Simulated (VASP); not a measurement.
Here is a VASP 6.6.1 calculation.

Contents of INCAR:

```
SYSTEM = InBi
ALGO     = Normal         ! electronic algorithm
EDIFF    = 1E-7           ! SCF threshold, eV
EDIFFG   = -0.005         ! ionic threshold
ENCUT    = 600            ! plane-wave cutoff, eV
GGA      = AM             ! functional
IBRION   = 2              ! ionic algorithm
ISIF     = 3              ! what is computed and relaxed
ISMEAR   = 0              ! smearing method
LASPH    = .TRUE.         ! aspherical terms in the spheres
LCHARG   = .FALSE.        ! write CHGCAR
LREAL    = .FALSE.        ! projectors in reciprocal space
LWAVE    = .FALSE.        ! write WAVECAR
NELM     = 80             ! most SCF steps
NSW      = 90             ! ionic steps
PREC     = Accurate       ! precision mode
SIGMA    = 0.03           ! smearing width, eV
```

File KPOINTS:

```
k-points
0
G
  8 8 8
  0 0 0
```

File POSCAR:

```
InBi                                    
1.0
    4.8997984581     -0.0000000000     -0.0000000000
    0.0000000000      4.8997984581     -0.0000000000
    0.0000000000      0.0000000000      4.8759958379
  In              Bi            
     2     2
Direct
     0.0000000000000000    1.0000000000000000    0.0000000000000000
     0.5000000000000000    0.5000000000000000    0.0000000000000000
     0.0000000000000000    0.5000000000000000    0.4005440223225503
     0.5000000000000000    0.0000000000000000    0.5994559776774497
```

Potentials or basis: VASP PAW PBE potentials, release 64 (In_d, Bi_d).

Run with:

```bash
$ cat potpaw_PBE.64/In_d/POTCAR potpaw_PBE.64/Bi_d/POTCAR > POTCAR
$ mpirun -np 1 vasp_std > vasp.out
```

Estimate the band gap on the k mesh.

none (metal or under the smearing width).

Estimate the space group after relaxing (to 0.05 Å).

P4/nmm (No. 129).

Final structure:
```xyz
4
Lattice="4.9012 0.0000 0.0000 0.0000 4.9012 0.0000 0.0000 0.0000 4.8743" Properties=species:S:1:pos:R:3 pbc="T T T"
In    0.0000    0.0000    4.8743
In    2.4506    2.4506    0.0000
Bi    0.0000    2.4506    1.9552
Bi    2.4506    0.0000    2.9191
```

Caveat: spin-orbit coupling is left out, which moves the levels of the heavy elements.

Cost: the AM05 cell relaxation behind this (4 atoms in its input) took 6.7 min on one MPI rank of Intel Xeon 6975P-C (Granite Rapids). The host was shared with other jobs.
